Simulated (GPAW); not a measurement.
# SrC2 (I4/mmm) in GPAW: Wannier functions with PBEsol

Aim: the Wannier functions of SrC2 with PBEsol.

Everything below comes from runs of GPAW 26.7.0. Logs are shortened: lines on timing, memory, paths and dates and some standing lists are left out, and cuts for length are marked. The log counts tension as positive stress, the text compression.

**1. The structure**

The structure is tetragonal, space group I4/mmm (No. 139). Conventional cell: a = 4.114 Å, b = 4.114 Å, c = 6.766 Å, α = 90.00°, β = 90.00°, γ = 90.00°. Around Sr (site symmetry 4/mmm) lie 10 C at 2.79 to 2.97 Å. C (site symmetry 4mm) has 1 C at 1.19 Å as nearest neighbours.

**2. Wannier functions, PBEsol**

Contents of run.py:

```python
import json
import numpy as np
from ase.dft.bandgap import bandgap
from ase.dft.wannier import Wannier
from ase.io import read, write
from ase.units import GPa
from gpaw import GPAW, PW, setup_paths

setup_paths.insert(0, '.')

atoms = read('POSCAR')

calc = GPAW(mode=PW(800),
            xc='PBEsol',
            kpts={'size': (9, 9, 9), 'gamma': True},
            occupations={'name': 'fermi-dirac', 'width': 0.05},
            nbands=19,
            convergence={'density': 1e-05, 'energy': 1e-05},
            maxiter=150,
            txt='gpaw.txt')
atoms.calc = calc
energy = atoms.get_potential_energy()
forces = atoms.get_forces()
stress = atoms.get_stress()
calc.write('gs.gpw')
write('result.traj', atoms)
print(f'Energy: {energy:.6f} eV')
print('Forces (eV/A):')
print(forces.round(4))
print('Stress (GPa):', (stress / GPa).round(3))
print('Fermi level:', round(calc.get_fermi_level(), 4), 'eV')
print(f'Gap: {bandgap(calc)[0]:.4f} eV, direct: {bandgap(calc, direct=True)[0]:.4f} eV')

nocc = int(round(calc.get_number_of_electrons() / 2))
full = calc.fixed_density(kpts={'size': (4, 4, 4), 'gamma': True}, symmetry='off', nbands=nocc + 6,
                          convergence={'bands': nocc}, txt='full.txt')
wan, values = None, []
for seed in range(6):  # several starts, since the search can end in a local maximum
    trial = Wannier(nwannier=nocc, calc=full, nbands=nocc, functional='var',
                    initialwannier='scdm' if seed == 0 else 'random', rng=np.random.RandomState(seed))
    trial.localize(tolerance=1e-6)
    values.append(trial.get_functional_value())
    print(f'start {seed}: functional {values[-1]:.5f}', flush=True)
    if values[-1] == max(values):
        wan = trial
wan.localize(step=0.1, tolerance=1e-8)
wan.translate_all_to_cell((0, 0, 0))
centres, spreads = wan.get_centers(), wan.get_spreads()
for x, s in zip(centres, spreads):
    d = np.linalg.norm(atoms.repeat(3).positions - atoms.cell.sum(0) - x, axis=1)
    print(x.round(4), f'spread {s:.4f} A^2, nearest {atoms[d.argmin() % len(atoms)].symbol} at {d.min():.3f} A')
onsite = wan.get_hopping((0, 0, 0)).diagonal().real
print('On-site energies:', onsite.round(4))
json.dump({'centres': centres.tolist(), 'spreads': spreads.tolist(), 'onsite': onsite.tolist(), 'values': values},
          open('wannier.json', 'w'))
```

Contents of POSCAR:

```
SrC2
1.0
   -2.0571500000      2.0571500000      3.3830000000
    2.0571500000     -2.0571500000      3.3830000000
    2.0571500000      2.0571500000     -3.3830000000
Sr C
1 2
Direct
    0.0000000000      0.0000000000      0.0000000000
    0.5880000000      0.5880000000      0.0000000000
    0.4120000000      0.4120000000      0.0000000000
```

Potentials or basis: PAW data sets generated in the run's folder for this functional, pw.

The run is started by

```
$ gpaw-setup -f PBEsol C Sr
$ OMP_NUM_THREADS=1 python run.py
```

gpaw.txt:

```text
__  _  _
 | _ |_)|_||  |
 |__||  | ||/\| - 26.7.0

Input parameters:
  mode=PW(ecut=800.0),
  convergence={'density': 1e-05, 'energy': 1e-05},
  kpts=MonkhorstPack(size=(9, 9, 9), gamma=True),
  maxiter=150,
  nbands=19,
  occupations=Occupations(name='fermi-dirac', width=0.05),
  xc=XC(name='PBEsol')

Diagonalizing LCAO Hamiltonian
Converting LCAO to pw mode

       C
       C

       Sr

Atoms  # Å, Bohr magnetons
|   | symbol |         x |        y |        z |    initial magnetic moments |
|---|--------|-----------|----------|----------|-----------------------------|
| 0 |     Sr |  0.000000 | 0.000000 | 0.000000 | ( 0.0000,  0.0000,  0.0000) |
| 1 |      C | -0.000000 | 0.000000 | 3.978408 | ( 0.0000,  0.0000,  0.0000) |
| 2 |      C | -0.000000 | 0.000000 | 2.787592 | ( 0.0000,  0.0000,  0.0000) |

Unit cell  # Å
| periodic |         x |         y |         z |  lengths |     angles |
|----------|-----------|-----------|-----------|----------|------------|
|      yes | -2.057150 |  2.057150 |  3.383000 | 4.461885 | 125.090300 |
|      yes |  2.057150 | -2.057150 |  3.383000 | 4.461885 | 125.090300 |
|      yes |  2.057150 |  2.057150 | -3.383000 | 4.461885 |  81.388520 |

Number of symmetries: 16
Symmetry operations  # r_c * U_cc + t_c -> r_c
|    | kind |            matrix            |
|----|------|------------------------------|
|  0 |  σ   |  1, 1, 1,  0, 0,-1,  0,-1, 0 |
|  1 |  C4  |  1, 1, 1,  0, 0,-1, -1, 0, 0 |
|  2 |  E   |  1, 0, 0,  0, 1, 0,  0, 0, 1 |
|  3 |  σ   |  1, 0, 0,  0, 1, 0, -1,-1,-1 |
|  4 |  σ   |  0, 1, 0,  1, 0, 0,  0, 0, 1 |
|  5 |  C2  |  0, 1, 0,  1, 0, 0, -1,-1,-1 |
|  6 |  C2  |  0, 0, 1, -1,-1,-1,  1, 0, 0 |
|  7 |  S4  |  0, 0, 1, -1,-1,-1,  0, 1, 0 |
|  8 |  C4  |  0, 0,-1,  1, 1, 1,  0,-1, 0 |
|  9 |  σ   |  0, 0,-1,  1, 1, 1, -1, 0, 0 |
| 10 |  σ   |  0,-1, 0, -1, 0, 0,  1, 1, 1 |
| 11 |  C2  |  0,-1, 0, -1, 0, 0,  0, 0,-1 |
| 12 |  C2  | -1, 0, 0,  0,-1, 0,  1, 1, 1 |
| 13 |  i   | -1, 0, 0,  0,-1, 0,  0, 0,-1 |
| 14 |  S4  | -1,-1,-1,  0, 0, 1,  1, 0, 0 |
| 15 |  C2  | -1,-1,-1,  0, 0, 1,  0, 1, 0 |

BZ-sampling:
  Number of BZ points: 729
  Number of IBZ points: 75

  Monkhorst-Pack size: [9, 9, 9]
  Monkhorst-Pack shift: [0, 0, 0]

K-points  # in reciprocal-cell coordinates
|     |                                coordinates |     weight |
|-----|--------------------------------------------|------------|
|   0 | (  0.00000000,   0.00000000,   0.00000000) | 0.00137174 |
|   1 | (  0.11111111,  -0.11111111,   0.00000000) | 0.00548697 |
|   2 | (  0.11111111,  -0.11111111,   0.11111111) | 0.00548697 |
|   3 | (  0.11111111,   0.00000000,   0.00000000) | 0.01097394 |
|   4 | (  0.11111111,   0.11111111,  -0.11111111) | 0.00274348 |
|   5 | (  0.22222222,  -0.22222222,   0.00000000) | 0.00548697 |
|   6 | (  0.22222222,  -0.22222222,   0.11111111) | 0.01097394 |
|   7 | (  0.22222222,  -0.22222222,   0.22222222) | 0.00548697 |
|   8 | (  0.22222222,  -0.11111111,   0.00000000) | 0.02194787 |
|   9 | (  0.22222222,  -0.11111111,   0.11111111) | 0.01097394 |
| ... |                                            |            |
|  74 | (  0.44444444,   0.44444444,   0.44444444) | 0.01097394 |

Plane wave coefficients: 2971
Cutoff: 800.0 eV

Spin-components: 1 (collinear spins)
Bands:           19
Projectors:      15
Spin-degeneracy: 2
Datatype:        complex128

Parallelization:
  kpt:    1
  domain: 1
  band:   1

Density:
  Valence electrons: 18.0
  Components: 1
  Grid points: [30 30 30]
  Charge: 0.0  # |e|

Potential:
  Grid points: [30 30 30]

species:
  Sr:
    name:    Strontium
    Z:       38.0
    valence: 10
    core:    28
    charge:  0.0  # [|e|]
    compensation charges:
      type: gauss
      rc: 0.40  # [Å]
      lmax: 2
    cutoffs:
      filter: 2.39  # [Å]
      core: 1.85  # [Å]
    projectors
    | kind |    occ | energy [eV] | rcut [Å] |
    |------|--------|-------------|----------|
    |   4s |  2.000 |     -40.857 |    1.291 |
    |   5s |  2.000 |      -3.535 |    1.291 |
    |   4p |  6.000 |     -22.811 |    1.291 |
    |    p |        |       4.401 |    1.291 |
    |    d |        |       0.000 |    1.254 |

    Using partial waves for Sr as LCAO basis

  C:
    name:    Carbon
    Z:       6.0
    valence: 4
    core:    2
    charge:  0.0  # [|e|]
    compensation charges:
      type: gauss
      rc: 0.20  # [Å]
      lmax: 2
    cutoffs:
      filter: 1.14  # [Å]
      core: 1.14  # [Å]
    projectors
    | kind |    occ | energy [eV] | rcut [Å] |
    |------|--------|-------------|----------|
    |   2s |  2.000 |     -13.648 |    0.635 |
    |   2p |  2.000 |      -5.232 |    0.635 |
    |    s |        |      13.563 |    0.635 |
    |    p |        |      21.979 |    0.635 |
    |    d |        |       0.000 |    0.635 |

    Using partial waves for C as LCAO basis

Reference energy: -88490.509576  # eV

eigensolver:
  PPCG
  Converge bands: occupied
  niter=2

density mixing:
  MSR1-Mixer
  Pratt-step length: 0.05
  Maximum mixing coefficient: 0.75
  Old densities: 10
  SVD Regularization: 0.005
  Good broyden scale: 1.0
  Trust region scale: 1.0
  Backstep threshold: 4.0
  History deletion threshold: 6.0
  Fourier metric: weight=20.0, sigma=0.015

occupation numbers:
  Fermi-Dirac:
    width: 0.0500  # eV

poisson solver:
  ecut: 6400.0  # eV

xc functional:
  name: PBEsol with 2 nearest neighbor stencil

convergence criteria:
- Maximum integral of absolute [dens]ity change: 1e-05 electrons / valence electron
- Maximum [total energy] change in last 3 cyles: 1e-05 eV / valence electron
- Maximum integral of absolute [eigenst]ate change: 4e-08 eV^2 / valence electron
maximum number of iterations: 150

SCF iterations
|iter     | |      energy | eigst |  dens |
|---------|-|-------------|-------|-------|
|iter:   1| |  -23.877980 | +0.35 |       |
|iter:   2| |  -23.201177 | -1.83 | -0.84 |
|iter:   3| |  -20.664866 | -0.78 | -0.89 |
|iter:   4| |  -20.637488 | -2.39 | -1.53 |
|iter:   5| |  -20.639206 | -3.22 | -1.87 |
|iter:   6| |  -20.639306 | -4.61 | -2.70 |
|iter:   7| |  -20.639320c| -5.71 | -3.26 |
|iter:   8| |  -20.639320c| -7.44c| -4.12 |
|iter:   9| |  -20.639320c| -7.71c| -4.70 |
|iter:  10| |  -20.639320c| -8.60c| -5.46c|

Converged in 10 steps
Energy contributions relative to reference atoms: (reference = -88490.509576)

Energy contributions:
  Kinetic:          24.798005
  Coulomb:         -22.527485
  Zero:             -0.221788
  External:          0.000000
  Xc:              -22.688052
  Entropy:          -0.000000
  Spinorbit:         0.000000
  ----------------------------
  Free energy:     -20.639320
  Extrapolated:    -20.639320

dipole moment: (-16.247601, -16.247601, 0.149098)  # |e|*Ang

Fermi level: 3.833
Eigenvalues  # (at kpt = [0.000, 0.000, 0.000])
| band index |      eig [eV] | occ [0-2] |
|------------|---------------|-----------|
|          0 |       -30.242 |     2.000 |
|          1 |       -12.268 |     2.000 |
|          2 |       -12.268 |     2.000 |
|          3 |       -12.148 |     2.000 |
|          4 |        -9.786 |     2.000 |
|          5 |         0.702 |     2.000 |
[... 9 lines left out ...]
|         15 |        12.749 |     0.000 |
|         16 |        13.593 |     0.000 |
|        ... |               |           |
|         18 |        16.639 |     0.000 |

Gap: 1.861 eV
Transition (v -> c):
  (s=0, k=70, n=8, [0.44, 0.44, -0.44]) -> (s=0, k=34, n=9, [0.44, -0.44, 0.00])
Direct/indirect transitions are different
Direct gap: 2.629 eV
Transition at: (s=0, k=34, n=8, [0.44, -0.44, 0.00])

Forces  # eV/Ang
|        x |        y |        z |
|----------|----------|----------|
| -0.00000 |  0.00000 | -0.00000 |  # Sr   0
|  0.00000 | -0.00000 |  6.71658 |  # C    1
| -0.00000 |  0.00000 | -6.71658 |  # C    2

Stress tensor  # eV/Ang^3
|         x |         y |         z |
|-----------|-----------|-----------|
|  0.013412 | -0.000000 |  0.000000 |
| -0.000000 |  0.013412 | -0.000000 |
|  0.000000 | -0.000000 | -0.123727 |

# Writing to gs.gpw (mode='')
```

It took 8.7 min on 1 thread of Arm Neoverse N1, shared host; peak memory 0.62 GiB.

What came out:

```
Free energy            : -20.6393 eV
Pressure               : 5.2 GPa
Largest force          : 6.717 eV/Å
Band gap on the k mesh : 1.86 eV, indirect (least direct gap 2.63 eV)
Total Wannier spread   : 8.61 Å² over 9 functions
```

Forces in eV/Å, atoms in the order of the input:
```
Sr   0.000  0.000  0.000
C    0.000  0.000  6.717
C    0.000  0.000 -6.717
```

Wannier centres (Å) and spreads (Å²):
```tsv
function	x	y	z	spread
1	0.387	0.036	3.360	1.238
2	2.027	2.038	-1.094	1.261
3	0.031	0.043	4.471	1.268
4	-1.816	1.994	3.262	0.572
5	1.857	2.094	3.171	0.560
6	-0.180	0.288	3.381	1.317
7	1.845	1.706	0.042	1.259
8	0.031	0.256	0.176	0.554
9	-0.075	3.887	0.158	0.577
```

Caveat: an odd mesh through Γ misses points on the zone boundary, where band edges often lie; forces of over 1 eV/Å show positions far from the minimum, so gaps and moduli don't describe the material at rest.
